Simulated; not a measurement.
CoPd:

```xyz
2
Lattice="1.3459 0.7771 4.2939 -1.3459 0.7771 4.2939 0.0000 -1.5541 4.2939" Properties=species:S:1:pos:R:3 pbc="T T T"
Pd    0.0000    0.0000    6.4409
Co    0.0000    0.0000    0.0000
```

The cell comes from a database or a generator and needn't be the stable form of this composition.

Base run:

- Program: an electronic-structure code
- Functional: PBEsol
- Potentials or basis: built-in PAW
- Cutoff: 420 eV (not typed: the program's choice for these potentials)
- k mesh: 10 × 10 × 10
- Occupations: fermi-dirac, width 0.05 eV
- Spin: collinear spin, ferromagnetic start
- Starting moments: [0.0, 4.0] μB
- Fixed moment: 4 μB

Its results: pressure 3.0 GPa; site moments Pd +1.04; Co +2.71 μB.

Q: The run is repeated on the same cell with these changes: fixed moment from 4 μB to 2.5 μB; moments at the start from [0.0, 4.0] to [0.0, 2.5]. What comes out?

A: Pressure -8.8 GPa; site moments Pd +0.46; Co +2.10 μB.

Caveats: the total moment is fixed, so each spin has its own Fermi level; the PAW data sets come from PBE, with cores solved anew for the run's functional, which leaves a small shift of forces and pressure; the thresholds are loose for stress.

Of two timed runs behind this (PBEsol single point; inputs of 2 atoms), the shorter needed 3.6 s of wall time and the longer 4.3 s, on 2 threads of Intel Xeon Platinum 8488C (Sapphire Rapids). The hosts were shared with other jobs. The program was a development build.
